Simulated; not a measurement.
**Cu3Pd: equation of state with LDA**

Crystal: Cu3Pd.

```
Pd Cu
1.0
     3.69000    0.00000    0.00000
     0.00000    3.69000    0.00000
     0.00000    0.00000    3.69000
Pd Cu
1 3
Direct
  0.00000 0.00000 0.00000
  0.50000 0.50000 0.00000
  0.50000 0.00000 0.50000
  0.00000 0.50000 0.50000
```

```json
{"Program": "unnamed code", "Task": "equation of state", "Functional": "LDA", "Potentials or basis": "built-in PAW", "Cutoff": "420 eV", "Density cutoff": "1680 eV", "k mesh": "7 × 7 × 7", "Occupations": "fermi-dirac, width 0.05 eV", "Spin": "no spin polarisation"}
```

```
Equilibrium volume : 11.79 Å³/atom (rough: see the caveat)
Bulk modulus       : 198 GPa (rough)
```

Energy against volume, from the lowest point:
```tsv
volume (Å³/atom)	energy (meV/atom)
11.807	0.00
12.058	3.49
12.310	12.75
12.561	27.09
12.812	45.87
13.063	68.55
13.315	94.63
```

All runs of the series together: 19 s on 2 threads of AMD EPYC 7R43 64-Core Processor (Zen 3), with other jobs on the host.

Caveat: the minimum lies near or beyond the end of the volumes run.
